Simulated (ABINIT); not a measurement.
Here is an ABINIT 10.8.3 (patched build) calculation.

File run.abi:

```
# Pseudopotentials
pp_dirpath "./"
pseudos "Au.upf, Ti.upf"

# Structure
acell 3*1.0
rprim
     6.1491688095     0.0000000000     0.0000000000
     0.0000000000     6.1491688095     0.0000000000
     0.0000000000     0.0000000000     6.1491688095
ntypat 2
znucl 79 22
natom 2
typat 1 2
xred
     0.0000000000     0.0000000000     0.0000000000
     0.5000000000     0.5000000000     0.5000000000

# Plane-wave basis
ecut 1034.032677 eV

# k points
kptopt 1
ngkpt 6 6 6
nshiftk 1
shiftk 0.0 0.0 0.0

# Exchange and correlation
ixc -116133

# Bands and occupations
nband 20
occopt 3
tsmear 0.00183747

# SCF cycle
nstep 100
tolvrs 1.0e-10

# Output
iomode 3
prtwf 0
prtden 0
prteig 0
prtebands 0
prtvol 2
```

Potentials or basis: PseudoDojo NC SR PBEsol v0.4.1 standard.

The run is started by

```sh
$ abinit run.abi > log 2>&1
```

Q: Predict the band gap on the k mesh.

A: None (metal or under the smearing width).

Q: Estimate the pressure.

A: -5.0 GPa.

The run has no spin-orbit coupling, so splittings on Au are missing.

The PBEsol single point behind this (2 atoms in its input) needed 39 s on one thread of AMD EPYC 7R43 (Zen 3). The host was shared with other jobs.
